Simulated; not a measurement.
**LiInSi2O6: 17O NMR of the central transition**

Cell: a computed structure from the Materials Project (it need not be an observed phase), taken as it stands.

Space group C2/c (No. 15); a = 9.9677, b = 9.2192, c = 5.4519 Å, β = 110.86°.

| site | Wyckoff | site symmetry | x | y | z |
| --- | --- | --- | --- | --- | --- |
| Li | 4e | 2 | 0.5000 | 0.2574 | 0.7500 |
| In | 4e | 2 | 0.5000 | 0.6098 | 0.7500 |
| Si | 8f | 1 | 0.3010 | 0.9155 | 0.7807 |
| O9 | 8f | 1 | 0.6483 | 0.9828 | 0.9530 |
| O13 | 8f | 1 | 0.1223 | 0.0834 | 0.1640 |
| O14 | 8f | 1 | 0.6264 | 0.2416 | 0.1312 |

One atom of each set is listed; the run and its k-mesh use a cell of 20 atoms with edges of 6.79, 6.79, 5.45 Å.

Level of theory: DFT, PBE, plane waves and PAW, scalar-relativistic, 420 eV cutoff, Γ-centred 4×4×5 k-points, Fermi–Dirac smearing 0.02 eV.

17O has I = 5/2 and Q = -25.58 mb (Pyykkö 2018); at 21.1 T its Larmor frequency is ν₀ = 121.8 MHz. Only the quadrupole interaction is simulated: positions count from each site's isotropic chemical shift, and J coupling is left out, as are shift anisotropy and dipolar coupling, which fast spinning averages.

(1) What does the 17O spectrum (fast magic-angle spinning) show for each site?

Answers

(1) 

```json
{"site": "O9", "first shell": "2 Si at 1.65 Å, angle 144°; also 1 Li at 2.94 Å", "C_Q (MHz)": "-5.98", "η": "0.09", "P_Q (MHz)": "5.98", "δ_QIS (ppm)": "-14.5", "breadth (kHz)": "3.88"}
{"site": "O13", "first shell": "1 Si at 1.67 Å, 1 Li at 2.07 Å, 2 In at 2.16–2.30 Å", "C_Q (MHz)": "3.59", "η": "0.80", "P_Q (MHz)": "3.95", "δ_QIS (ppm)": "-6.30", "breadth (kHz)": "1.74"}
{"site": "O14", "first shell": "1 Si at 1.61 Å, 1 Li at 2.02 Å, 1 In at 2.11 Å", "C_Q (MHz)": "-4.74", "η": "0.30", "P_Q (MHz)": "4.81", "δ_QIS (ppm)": "-9.35", "breadth (kHz)": "2.61"}
```

δ_QIS = −(ν_Q²/30ν₀²)[I(I+1) − 3/4](1 + η²/3) × 10⁶ ppm with ν_Q = 3|C_Q|/[2I(2I−1)]; it falls as 1/B₀² in ppm, and the breadth as 1/B₀ in kHz.

At O9 V_zz runs parallel to the line that joins its two neighbours (within 4°).

Without spin–orbit coupling (the program notes it for In) the gradients can shift by some per cent, and by up to a factor of two, as the program warns.

Cost: the run behind this (20 atoms in its input) needed 61 s of wall time on one thread of Arm Neoverse V1. Launch command: `dft run input.yaml --threads 1 --pin off --max-ram 2560MiB --backend cpu --events-out ev --progress --plain --runs-dir out`. The host was shared with other jobs. The program was a development build.
